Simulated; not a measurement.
The system is InSe.

```
In Se
1.0
     2.00000    1.15470    8.44000
    -2.00000    1.15470    8.44000
     0.00000   -2.30940    8.44000
In Se
2 2
Direct
  0.88860 0.88860 0.88860
  0.00000 0.00000 0.00000
  0.17190 0.17190 0.17190
  0.38350 0.38350 0.38350
```

Program: an electronic-structure code. Alike in all runs: potentials or basis all-electron LAPW, scalar-relativistic; cell as given.

Question: Order these runs on this cell by their band gap on the k mesh, lowest first.
A. level revPBE-LDA; spin off; k mesh 8 × 8 × 8; cutoff (eV) 273; smearing fixed; basis error allowed 0.001 eV/atom
B. level PBEsol; spin non-collinear, ferrimagnetic start; k mesh 6 × 6 × 6; cutoff (eV) 295; smearing fermi-dirac 0.05 eV; basis error allowed 0.0005 eV/atom
C. level r2SCAN; spin off; k mesh 8 × 8 × 8; cutoff (eV) 251; smearing fermi-dirac 0.05 eV; basis error allowed 0.002 eV/atom

Answer: B (0.35 eV), A (0.59 eV), C (0.88 eV).

Caveats: spin-orbit coupling is left out, which moves the levels of the heavy elements.

A k mesh can miss the band edges.

Not every run made on this cell is shown here.

Wall times with 4 atoms in the input: revPBE-LDA band structure, 87 s on 2 threads of Arm Neoverse V2; r2SCAN band structure, 1.7 min on 2 threads of AMD EPYC 7R43 (Zen 3); PBEsol single point, 4 min on 2 threads of Arm Neoverse V2. Each time covers all that its run computed. The hosts were shared, and the program was a development build.
